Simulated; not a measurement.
# FeS2 (Marcasite) (Pnnm): settings compared

The runs below take FeS2 (Marcasite) through relaxation of cell and atoms, with LDA, PBEsol, BLYP+D3(BJ), BLYP+D4.

Everything below comes from runs of the program. Logs are shortened: lines on timing, memory, paths and dates and some standing lists are left out, and cuts for length are marked.

## Step 1: Starting point

Symmetry: Pnnm, No. 58, orthorhombic system. Conventional cell: a = 4.440 Å, b = 5.390 Å, c = 3.370 Å, α = 90.00°, β = 90.00°, γ = 90.00°. Fe (site symmetry 2/m) has 6 S at 2.21 to 2.24 Å as nearest neighbours. Around S (site symmetry m) lie 3 Fe at 2.21 to 2.24 Å and 1 S at 2.25 Å.

## Step 2: Relaxation of cell and atoms, LDA, collinear spin, ferromagnetic start

File input.yaml:

```yaml
crystal:
  lattice:
    - [4.44, 0.0, 0.0]
    - [0.0, 5.39, 0.0]
    - [0.0, 0.0, 3.37]
  atoms:
    - { symbol: Fe, position: [0.5, 0.5, 0.5], spin: 3.0 }
    - { symbol: Fe, position: [0.0, 0.0, 0.0], spin: 3.0 }
    - { symbol: S, position: [0.703, 0.125, 0.5] }
    - { symbol: S, position: [0.797, 0.625, 0.0] }
    - { symbol: S, position: [0.297, 0.875, 0.5] }
    - { symbol: S, position: [0.203, 0.375, 0.0] }
hamiltonian:
  xc: lda
  pseudopotentials: { kind: paw }
magnetization:
  spin_polarized: true
kpoints:
  mp_grid: { grid: [6, 5, 8] }
scf:
  occupations: { method: fermi_dirac, width: 0.05 }
output:
  forces: true
  stress: true
relax:
  f_tol: 0.01
  max_steps: 40
  cell: { stress_tol: 0.05 }
```

Potentials or basis: built-in PAW.

Run with:

```bash
dft run input.yaml --threads 2 --pin off --max-ram 5632MiB --backend cpu --events-out ev --progress --plain --runs-dir out
```

Standard output:

```text
Warning: RAYON_NUM_THREADS=2 ignored (pool sized by the plan → 2); use --threads N
Engine: dft, x86_64-unknown-linux-gnu
Pseudopotentials: kind: paw
Pseudopotential: Fe, paw, valence charge 16, recommended cutoff 420 eV (normal), Fe.paw
Pseudopotential: S, paw, valence charge 6, recommended cutoff 420 eV (normal), S.paw
Functional definition: SPW92
  exchange = slater_x
  correlation = pw_c
Crystal: 6 atoms, lattice volume = 80.649 Å³
Basis set: ecut = 420 eV, 1587 PW (Γ)
Bands: 38, of which v1, the nominal top of the filled ones, is band 28 counted from 1 (27 counted from 0)
Symmetry: 8 space group operations
Space group: Pnnm (ITA 58), of the structure as read, at distance tolerance 4.3e-5 Å
Magnetic group: BNS 58.393 (UNI 491), of the structure as read, at distance tolerance 4.3e-5 Å
k-points: 60 of 240
Non-local potential: Fe, projectors of the file, l = 0: 3, l = 1: 2, l = 2: 3, l = 3: 1
Non-local potential: S, projectors of the file, l = 0: 2, l = 1: 2, l = 2: 2
PAW form: soft (Blöchl's): semilocal exchange-correlation on the pseudo side does not see the compensation charge
PAW frozen core: Fe, regenerated for the run's functional, and the local potential with it (the file was generated under x = pbe(κ = 0.804, μ = 0.2195149727645171), c = pbe(β = 0.06672455060314922))
PAW frozen core: S, regenerated for the run's functional, and the local potential with it (the file was generated under x = pbe(κ = 0.804, μ = 0.2195149727645171), c = pbe(β = 0.06672455060314922))
PAW one-centre angular grid: Fe, 590 points (default); XC on 64 Gauss nodes
PAW one-centre angular grid: S, 110 points (default); XC on 64 Gauss nodes
Initial density: superposition of atomic densities (chi_scale 0.1, normalization cell, long waves kept (reshape's long-wave potential 0.00 eV rms))
Starting moments: Σ|m| = 6 μB on 2 of 6 sites
Initial wavefunctions: pseudopotential atomic-orbital guess
Functional: x = slater, c = lda
SCF iter   1: F=—  HF=-12317.448098 eV  |F-HF|=—  |Δ(HF+E_count)|=         —  Δρ=4.71e-2 (↑4.71e-2 ↓4.00e-2)  dr2=1.91e0  dr2_m=7.74e-1  M=3.806 μB ∫|m|=5.072 μB  β_m=0.30  ethr=3.10e-3  ⟨swp⟩=6.7  Hψ=19020  notcnv=0  defer=2
Mixer restart at iter 1: flushing history
preconditioner: auto → Kerker (q_TF=auto, 2.567 Å⁻¹)  [metal: Δε(μ)=0.004 eV  Ē_g=9.711 eV  σ=0.050 eV  W_gap=0.02  n_scr=20 (ndim 8)  ℏωp=26.2 eV  f_vac=0.000  D(μ)=5.15/eV (n_scr^D=54)]
spin=Collinear: Kerker preconditioning applied to the charge; magnetization (m = ρ↑ − ρ↓) channel mixes plain (no charge-response kernel on spin).
SCF iter   2: F=—  HF=-12318.169624 eV  |F-HF|=—  |Δ(HF+E_count)|=   7.22e-1  Δρ=4.38e-2 (↑3.69e-2 ↓4.38e-2)  dr2=1.78e0  dr2_m=8.45e-1  M=3.405 μB ∫|m|=4.726 μB  β_m=0.65  ethr=3.10e-3  ⟨swp⟩=1.0  Hψ=5520  notcnv=0  defer=5
SCF iter   3: F=—  HF=-12320.141658 eV  |F-HF|=—  |Δ(HF+E_count)|=    1.97e0  Δρ=4.60e-2 (↑3.23e-2 ↓4.60e-2)  dr2=1.40e0  dr2_m=9.78e-1  M=2.658 μB ∫|m|=4.046 μB  β_m=0.35  ethr=3.10e-3  ⟨swp⟩=2.2  Hψ=6088  notcnv=0  defer=315
SCF iter   4: F=—  HF=-12321.027869 eV  |F-HF|=—  |Δ(HF+E_count)|=   8.86e-1  Δρ=3.69e-2 (↑3.69e-2 ↓3.56e-2)  dr2=4.69e-1  dr2_m=8.75e-1  M=1.835 μB ∫|m|=3.305 μB  β_m=0.26  ethr=2.51e-3  ⟨swp⟩=2.2  Hψ=6722  notcnv=0  defer=339
SCF iter   5: F=—  HF=-12321.827769 eV  |F-HF|=—  |Δ(HF+E_count)|=   8.00e-1  Δρ=4.45e-2 (↑4.45e-2 ↓2.10e-2)  dr2=4.68e-1  dr2_m=6.78e-1  M=0.745 μB ∫|m|=2.225 μB  β_m=0.39  ethr=8.38e-4  ⟨swp⟩=2.9  Hψ=7570  notcnv=0  defer=339
SCF iter   6: F=—  HF=-12322.352764 eV  |F-HF|=—  |Δ(HF+E_count)|=   5.25e-1  Δρ=1.37e-2 (↑1.37e-2 ↓1.34e-2)  dr2=3.49e-1  dr2_m=4.41e-2  M=-0.000 μB ∫|m|=0.116 μB  β_m=0.68  ethr=8.36e-4  ⟨swp⟩=3.0  Hψ=10000  notcnv=0  defer=348
SCF iter   7: F=—  HF=-12322.655999 eV  |F-HF|=—  |Δ(HF+E_count)|=         —  Δρ=1.85e-2 (↑1.85e-2 ↓1.21e-2)  dr2=6.28e-2  dr2_m=1.53e-1  M=-0.000 μB ∫|m|=0.053 μB  β_m=0.68  ethr=6.24e-4  ⟨swp⟩=2.7  Hψ=6928  notcnv=0  defer=311
Mixer restart at iter 7: flushing history
SCF iter   8: F=—  HF=-12322.690912 eV  |F-HF|=—  |Δ(HF+E_count)|=   3.49e-2  Δρ=7.16e-3 (↑3.19e-3 ↓7.16e-3)  dr2=1.00e-2  dr2_m=1.67e-2  M=-0.000 μB ∫|m|=0.023 μB  β_m=0.79  ethr=1.12e-4  ⟨swp⟩=2.6  Hψ=9354  notcnv=0  defer=368
SCF iter   9: F=—  HF=-12322.696686 eV  |F-HF|=—  |Δ(HF+E_count)|=   5.77e-3  Δρ=7.06e-3 (↑7.06e-3 ↓5.15e-3)  dr2=9.27e-2  dr2_m=9.63e-4  M=-0.000 μB ∫|m|=0.007 μB  β_m=0.60  ethr=1.79e-5  ⟨swp⟩=2.4  Hψ=9192  notcnv=0  defer=367  recentre
SCF iter  10: F=—  HF=-12322.684894 eV  |F-HF|=—  |Δ(HF+E_count)|=   1.18e-2  Δρ=1.01e-3 (↑5.02e-4 ↓1.01e-3)  dr2=4.08e-4  dr2_m=2.60e-4  M=-0.000 μB ∫|m|=0.005 μB  β_m=0.80  ethr=1.79e-5  ⟨swp⟩=2.1  Hψ=9010  notcnv=0  defer=365
SCF iter  11: F=—  HF=-12322.684668 eV  |F-HF|=—  |Δ(HF+E_count)|=   2.26e-4  Δρ=3.23e-4 (↑2.57e-4 ↓3.23e-4)  dr2=1.71e-4  dr2_m=1.64e-6  M=-0.000 μB ∫|m|=0.001 μB  β_m=0.90  ethr=7.28e-7  ⟨swp⟩=2.1  Hψ=7642  notcnv=0  defer=364
SCF iter  12: F=—  HF=-12322.684675 eV  |F-HF|=—  |Δ(HF+E_count)|=   6.85e-6  Δρ=3.80e-5 (↑3.53e-5 ↓3.80e-5)  dr2=2.98e-6  dr2_m=2.70e-8  M=0.000 μB ∫|m|=0.000 μB  β_m=0.95  ethr=3.05e-7  ⟨swp⟩=2.4  Hψ=6431  notcnv=0  defer=364
SCF iter  13: F=—  HF=-12322.684675 eV  |F-HF|=—  |Δ(HF+E_count)|=   3.59e-7  Δρ=1.83e-5 (↑1.70e-5 ↓1.83e-5)  dr2=8.90e-7  dr2_m=6.43e-10  M=0.000 μB ∫|m|=0.000 μB  β_m=0.98  ethr=5.32e-9  ⟨swp⟩=2.0  Hψ=7848  notcnv=0  defer=364
SCF iter  14: F=—  HF=-12322.684675 eV  |F-HF|=—  |Δ(HF+E_count)|=   8.71e-8  Δρ=2.09e-6 (↑2.09e-6 ↓1.91e-6)  dr2=1.32e-8  dr2_m=2.19e-10  M=0.000 μB ∫|m|=0.000 μB  β_m=0.99  ethr=1.59e-9  ⟨swp⟩=2.0  Hψ=5234  notcnv=0  defer=364
[... 80 lines left out ...]
SCF 6 converged in 7 iterations: F = -12322.845341 eV  dr2 = 1.01e-9
relax step   6: F+E_penalty+E_count = -12322.84534113 eV  Δ(F+E_penalty+E_count) = -3.561e-6 eV  max|allowed force component| = 1.784e-3 eV/Å  Δτ_max = 0.0008 Å  P = +0.001 GPa  Ω = 76.192 Å³  energy of the carried Pulay correction = +2.195e-3 eV  (7 SCF iters, dr2 threshold 8.97e-9 eV, accepted)
Initial wavefunctions: pseudopotential atomic-orbital guess (no wavefunctions were taken with the density)
iter 1 solved again at ethr=4.12e-7 eV; its pass at ethr=3.10e-3 eV (dr2=2.31e-4 eV) is discarded
SCF iter   1: F=—  HF=-12322.843600 eV  |F-HF|=—  |Δ(HF+E_count)|=         —  Δρ=1.44e-4 (↑1.44e-4 ↓1.44e-4)  dr2=4.93e-5  dr2_m=5.99e-14  M=-0.000 μB ∫|m|=0.000 μB  β_m=0.65  ethr=4.12e-7  ⟨swp⟩=3.0  Hψ=31602  notcnv=0
spin=Collinear: Resta preconditioning applied to the charge; magnetization (m = ρ↑ − ρ↓) channel mixes plain (no charge-response kernel on spin).
SCF iter   2: F=—  HF=-12322.843581 eV  |F-HF|=—  |Δ(HF+E_count)|=   1.93e-5  Δρ=2.44e-5 (↑2.44e-5 ↓2.44e-5)  dr2=5.47e-7  dr2_m=5.46e-14  M=0.000 μB ∫|m|=0.000 μB  β_m=0.51  ethr=8.81e-8  ⟨swp⟩=2.3  Hψ=5903  notcnv=0
SCF iter   3: F=—  HF=-12322.843585 eV  |F-HF|=—  |Δ(HF+E_count)|=   4.38e-6  Δρ=1.28e-5 (↑1.28e-5 ↓1.28e-5)  dr2=2.46e-7  dr2_m=8.50e-15  M=0.000 μB ∫|m|=0.000 μB  β_m=0.55  ethr=9.76e-10  ⟨swp⟩=2.7  Hψ=8174  notcnv=0
SCF iter   4: F=—  HF=-12322.843589 eV  |F-HF|=—  |Δ(HF+E_count)|=   4.06e-6  Δρ=1.78e-5 (↑1.78e-5 ↓1.78e-5)  dr2=1.14e-6  dr2_m=2.27e-15  M=0.000 μB ∫|m|=0.000 μB  β_m=0.78  ethr=4.38e-10  ⟨swp⟩=2.3  Hψ=6076  notcnv=0  recentre
SCF iter   5: F=—  HF=-12322.843592 eV  |F-HF|=—  |Δ(HF+E_count)|=   2.55e-6  Δρ=1.40e-5 (↑1.40e-5 ↓1.40e-5)  dr2=7.12e-7  dr2_m=2.59e-15  M=0.000 μB ∫|m|=0.000 μB  β_m=0.89  ethr=4.38e-10  ⟨swp⟩=2.0  Hψ=6772  notcnv=0
SCF iter   6: F=—  HF=-12322.843595 eV  |F-HF|=—  |Δ(HF+E_count)|=   3.02e-6  Δρ=9.57e-6 (↑9.56e-6 ↓9.57e-6)  dr2=2.41e-7  dr2_m=2.38e-13  M=-0.000 μB ∫|m|=0.000 μB  β_m=0.72  ethr=4.38e-10  ⟨swp⟩=3.0  Hψ=8573  notcnv=0
SCF iter   7: F=—  HF=-12322.843595 eV  |F-HF|=—  |Δ(HF+E_count)|=   2.86e-7  Δρ=2.17e-6 (↑2.17e-6 ↓2.17e-6)  dr2=5.29e-9  dr2_m=4.28e-14  M=-0.000 μB ∫|m|=0.000 μB  β_m=0.86  ethr=4.31e-10  ⟨swp⟩=1.0  Hψ=4560  notcnv=0
SCF iter   8: F=—  HF=-12322.843595 eV  |F-HF|=—  |Δ(HF+E_count)|=   2.51e-7  Δρ=1.36e-6 (↑1.36e-6 ↓1.36e-6)  dr2=1.60e-9  dr2_m=1.80e-14  M=-0.000 μB ∫|m|=0.000 μB  β_m=0.93  ethr=9.46e-12  ⟨swp⟩=2.8  Hψ=8129  notcnv=0
SCF iter   9: F=—  HF=-12322.843596 eV  |F-HF|=—  |Δ(HF+E_count)|=   1.78e-7  Δρ=5.53e-7 (↑5.53e-7 ↓5.53e-7)  dr2=3.74e-10  dr2_m=1.98e-15  M=-0.000 μB ∫|m|=0.000 μB  β_m=0.97  ethr=2.85e-12  ⟨swp⟩=3.0  Hψ=9644  notcnv=0
SCF iter  10: F=—  HF=-12322.843596 eV  |F-HF|=—  |Δ(HF+E_count)|=   2.30e-8  Δρ=9.75e-8 (↑9.75e-8 ↓9.75e-8)  dr2=1.15e-11  dr2_m=5.75e-17  M=-0.000 μB ∫|m|=0.000 μB  β_m=0.92  ethr=1.00e-12  ⟨swp⟩=3.1  Hψ=9150  notcnv=0
SCF iter  11: F=-12322.843596 eV  HF=-12322.843596 eV  |F-HF|=4.55e-11  |Δ(HF+E_count)|=  7.53e-10  Δρ=1.14e-7 (↑1.14e-7 ↓1.14e-7)  dr2=4.33e-11  dr2_m=4.91e-19  M=-0.000 μB ∫|m|=0.000 μB  ethr=1.00e-12  ⟨swp⟩=2.9  Hψ=16472  notcnv=0
the starting moments were not kept: the SCF closed with an absolute magnetisation of 4.2e-10 μB, where they sum to 6 μB in size (2 sites). That is at most 0.1 of that sum. Measured as dr2_m measures the in/out step, that magnetisation stands 2.1e-20 eV from none, at or under the dr2_threshold of 6.0e-11 eV: it is no larger than a step whose dr2_m would equal this threshold.
SCF 7 converged in 11 iterations: F = -12322.843596 eV  dr2 = 4.33e-11
relax step   7: F+E_penalty+E_count = -12322.84359569 eV  Δ(F+E_penalty+E_count) = +1.745e-3 eV  max|allowed force component| = 1.785e-3 eV/Å  Δτ_max = 0.0000 Å  P = -0.026 GPa  Ω = 76.192 Å³  stress off target by 3.74e-2 GPa  SCF on the basis re-selected at this cell (its energy is not comparable with the rows above)  (11 SCF iters)
basis re-selected at this cell: Δ(F+E_penalty+E_count) = +1.745e-3 eV, ΔP = -0.027 GPa vs the last step (what re-selecting the basis moved, of the pressure what is left beyond the Pulay correction that the steps carried, after the strain that the cell walked since its last selection, with what the two solves' SCF thresholds leave and, on support functions, any second-order correction that the steps lacked; it is no measure of the basis error at this ecutwfc). The dense FFT grid was sized anew with the basis: this SCF ran on 30×36×24 points, the steps before it on 30×40×24, so part of this shift can come from that change (see relax.cell in the input reference). This SCF's stress stands 3.74e-2 GPa from its target on what of the cell is left free (relax.cell.stress_tol is 5.00e-2 GPa) and its largest allowed force component is 1.78e-3 eV/Å (relax.f_tol is 1.00e-2 eV/Å): within both
SCF converged after 11 iterations
Magnetization: -0.0000 μB (28.0000 up, 28.0000 down)
Absolute magnetization: 0.0000 μB (∫|ρ↑−ρ↓|, with the PAW one-centre terms)
Spin contamination: 0.0000 ħ² per cell (⟨S²⟩ above its minimum at these occupations)
Per-site moments (μB) at R_I (Å): [(-1.8276843907812854e-11, 0.8971590499757264), (-1.827647265126647e-11, 0.8971590499757265), (-3.1566151992942017e-12, 0.8971590499757264), (-3.1567100481490964e-12, 0.8971590499757269), (-3.1566324976020037e-12, 0.8971590499757265), (-3.156801451163606e-12, 0.8971590499757265)]
Free energy (F): -12322.843596 eV
Harris-Foulkes:  -12322.843596 eV  (|F-HF|=4.55e-11)
Internal energy: -12322.843588 eV  (E = F + TS)
E sigma→0 (E₀):  -12322.843592 eV
Entropy (-TS):   -0.000008 eV (-0.001 meV/atom)
Fermi energy:    13.959946 eV
--- Per-component energies (eV) ---
  E_band       = -440.286301
  E_kinetic    = 1159.812001
  E_local      = -6035.218029  (includes V_loc(G=0)·N_el)
  E_nonlocal   = 550.827487
  E_hartree    = 2582.058427
  E_xc         = -630.467422
  E_vxc        = -668.904757  (∫ρ·V_xc dr)
  E_paw        = -4881.449714  (= ΣΔE_a)
  E_vpaw       = -610.922121  (= ΣTr[D̂ρ^β])
  E_aug_tail   = 0.001636  (compensation charges beyond the density's cutoff)
  E_ewald      = -5069.823836
  E_core_change = 1.415861  (= ΣΔE_core)
  E_smearing   = -0.000008  (= −TS)
  E_closure    = -0.000000  (closes the sum)
  Σ components = -12322.843596   (vs F -12322.843596, Δ=0.00e0)
--- Forces (eV/Å), atoms counted from 1 ---
  atom   1  Fe     0.00000000     0.00000000     0.00000000
  atom   2  Fe     0.00000000    -0.00000000    -0.00000000
  atom   3  S     -0.00162675    -0.00178489     0.00000000
  atom   4  S      0.00162675    -0.00178489    -0.00000000
  atom   5  S      0.00162675     0.00178489    -0.00000000
  atom   6  S     -0.00162675     0.00178489     0.00000000
  max |Σ_I F_I| component: 2.60e-18 eV/Å
--- Stress (GPa, compression-positive) ---
       -0.037394       0.000000      -0.000000
        0.000000      -0.033201      -0.000000
       -0.000000      -0.000000      -0.007657
  P = ⅓ Tr σ = -0.0261 GPa (-0.261 kbar)
--- Relaxed structure (6 steps of the walk, 6 accepted, 1 SCFs on fresh bases) ---
  F+E_penalty+E_count = -12322.84359569 eV   max|allowed force component| = 1.785e-3 eV/Å   (the final SCF, on the basis selected at the relaxed cell)
  cell:  # Å, volume = 76.1916 Å³
    - [4.334983951467623, 1.9791995202986276e-34, -6.927198321045196e-34]
    - [2.4026768951372976e-34, 5.294550935196165, -9.769875017186192e-18]
    - [-5.2578059328653854e-34, -6.10843762670083e-18, 3.3196379715076265]
  atoms:
    - { symbol: Fe, position: [0.5, 0.5, 0.5] }
    - { symbol: Fe, position: [1.2616466721865834e-19, 2.5143835168958816e-20, 5.3577427978131554e-36] }
    - { symbol: S, position: [0.7078159479502494, 0.12610967617283114, 0.5] }
    - { symbol: S, position: [0.7921840520497504, 0.6261096761728311, 9.85224854478872e-20] }
    - { symbol: S, position: [0.2921840520497505, 0.8738903238271689, 0.5] }
    - { symbol: S, position: [0.20781594795024957, 0.37389032382716886, -9.852248544788759e-20] }
```

Wall time 40 s (2 threads of Intel Xeon 6975P-C (Granite Rapids), shared host); peak memory 0.61 GiB.

Results:

```
Free energy                            : -12322.8436 eV
Relaxed volume                         : 12.70 Å³/atom
Relaxed cell                           : a = 4.335 Å, b = 5.295 Å, c = 3.320 Å, α = 90.00°, β = 90.00°, γ = 90.00°
Space group after relaxing (to 0.05 Å) : Pnnm (No. 58)
Energy gained by relaxing              : 26.5 meV/atom
Ionic steps                            : 7
Pressure after relaxing                : 0.0 GPa
Band gap on the k mesh                 : 1.01 eV
Net moment                             : 0.00 μB per cell
Absolute moment                        : 0.00 μB per cell
```

Forces in eV/Å, atoms in the order of the input:
```
Fe   0.000  0.000  0.000
Fe   0.000  0.000  0.000
S   -0.002 -0.002  0.000
S    0.002 -0.002  0.000
S    0.002  0.002  0.000
S   -0.002  0.002  0.000
```

The path:
| step | energy change (eV) | largest force (eV/Å) | volume (Å³) |
| --- | --- | --- | --- |
| 1 | 0.0000 | 0.3741 | 80.65 |
| 2 | -0.1366 | 0.1723 | 77.79 |
| 3 | -0.1591 | 0.0224 | 75.88 |
| 4 | -0.1603 | 0.0219 | 76.13 |
| 5 | -0.1607 | 0.0078 | 76.18 |
| 6 | -0.1607 | 0.0023 | 76.19 |
| 7 | -0.1589 | 0.0024 | 76.19 |

Final structure:
```
Fe S
1.0
     4.33498    0.00000    0.00000
     0.00000    5.29455    0.00000
     0.00000    0.00000    3.31964
Fe S
2 4
Direct
  0.50000 0.50000 0.50000
  0.00000 0.00000 0.00000
  0.70782 0.12611 0.50000
  0.79218 0.62611 0.00000
  0.29218 0.87389 0.50000
  0.20782 0.37389 0.00000
```

Caveat: the starting moments collapsed, and a magnetic state may lie lower; odd divisions of the mesh miss points on the zone boundary, where band edges often lie, so the gap on the mesh can be too wide; the plane-wave basis is chosen anew once the cell has moved, so the energies of steps on either side of that aren't comparable; the PAW data sets come from PBE, with cores solved anew for the run's functional, which leaves a small shift of forces and pressure; the starting moments weren't kept. LDA usually gives volumes a few per cent too small.

[end of part 1 of 2]
